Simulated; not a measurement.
The calculation used an electronic-structure code, DFT r2SCAN, scalar-relativistic, plane waves, PAW. All cells share a 500 eV cutoff and Γ-centred k meshes spaced at most 0.3 Å⁻¹ (0.19 for metals, 2π included).

Temperature and zero-point effects are left out. The comparison covers the computed candidates alone. For metals, differences of a few meV/atom aren't resolved. No dispersion correction is applied, so the spacing between layers, chains or molecules is poorly fixed, and with it the volume and density (P Cmce). No run is spin-polarised.

22 distinct structures were compared, and 2 of them are shown here.

**Question.** Order these relaxed structures of P by energy, lowest first, with the energy over the lowest of them.
A.

```cif
data_structure
_symmetry_space_group_name_H-M 'Cmce'
_symmetry_Int_Tables_number 64
_cell_length_a 3.2996
_cell_length_b 11.0199
_cell_length_c 4.5553
_cell_angle_alpha 90.000
_cell_angle_beta 90.000
_cell_angle_gamma 90.000
_cell_volume 165.64
loop_
_atom_site_label
_atom_site_type_symbol
_atom_site_symmetry_multiplicity
_atom_site_Wyckoff_symbol
_atom_site_fract_x
_atom_site_fract_y
_atom_site_fract_z
_atom_site_occupancy
P1 P 8 f 0.00000 0.90457 0.91156 1
```

B.

```cif
data_structure
_symmetry_space_group_name_H-M 'P6/mmm'
_symmetry_Int_Tables_number 191
_cell_length_a 4.4608
_cell_length_b 4.4608
_cell_length_c 2.5080
_cell_angle_alpha 90.000
_cell_angle_beta 90.000
_cell_angle_gamma 120.000
_cell_volume 43.22
loop_
_atom_site_label
_atom_site_type_symbol
_atom_site_symmetry_multiplicity
_atom_site_Wyckoff_symbol
_atom_site_fract_x
_atom_site_fract_y
_atom_site_fract_z
_atom_site_occupancy
P1 P 1 a 0.00000 0.00000 0.00000 1
P2 P 2 d 0.33333 0.66667 0.50000 1
```

**Answer.** A (0 meV/atom), B (893 meV/atom).

Time and hardware: 32 of the runs behind this (r2SCAN cell relaxation) took 12 s to 11 min of wall time each (median 82 s), on 1 to 4 threads of various AMD EPYC, Arm Neoverse and Intel Xeon processors (where recorded). Some hosts were shared, and the program was a development build.
